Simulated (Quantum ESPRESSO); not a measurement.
# Cl in Quantum ESPRESSO: the effect of target pressure

Cl:

```
Cl
1.0
     3.14500   -2.25000    0.00000
     3.14500    2.25000    0.00000
     0.00000    0.00000    8.21000
Cl
4
Direct
  0.37000 0.63000 0.40000
  0.13000 0.87000 0.90000
  0.63000 0.37000 0.60000
  0.87000 0.13000 0.10000
```

Alike in all runs:

```yaml
Program: Quantum ESPRESSO 7.5
Task: phonons
Functional: PBEsol
Potentials_or_basis: PseudoDojo 0.4.1 SR PBEsol standard
Cutoff: 789 eV
Density_cutoff: 3157 eV
k_mesh: 4 × 4 × 2, shifted
Occupations: fermi-dirac, width 0.05 eV
Spin: no spin polarisation
```

Each run relaxes the cell or the atoms first.

```tsv
target pressure	relaxed volume (Å³/atom)	dielectric constant (mean)	highest phonon frequency (cm⁻¹)
0 GPa	26.29	4.59	464
5 GPa	20.04	6.94	454
10 GPa	18.11	8.36	454
20 GPa	16.04	10.69	461
40 GPa	?	?	?
```

Problem. What does the run with target pressure 40 GPa give?

Solution. Relaxed volume 13.91 Å³/atom; dielectric constant 14.78 mean; highest phonon frequency 487 cm⁻¹.

Worked out: In Murnaghan's law V^(-B') rises as a straight line in P. The other rows fit best with B' = 5.3, V0 = 26.37 Å³/atom and B0 = 8 GPa, which gives 14.18 Å³/atom at 40 GPa, against the run's 13.91. A parabola through the other rows of the dielectric constant, of slope -0.193  per GPa there, extrapolates to 10.10 , against the run's 14.78. A parabola through the other rows of the highest phonon frequency, of slope 5.62 cm⁻¹ per GPa there, extrapolates to 535 cm⁻¹, against the run's 487.

Caveats: the volume moved by over 15 % at a fixed basis, so the end points are rough (some runs); the cell is more than 3 GPa from zero pressure, which shifts response properties (some runs).

Run times: 5 timed runs behind this (PBEsol phonon) took 66 s to 1.7 min of wall time each (median 72 s), on 4 MPI ranks of AMD EPYC 9R45 (Zen 5). The hosts were shared with other jobs, which can slow a run.
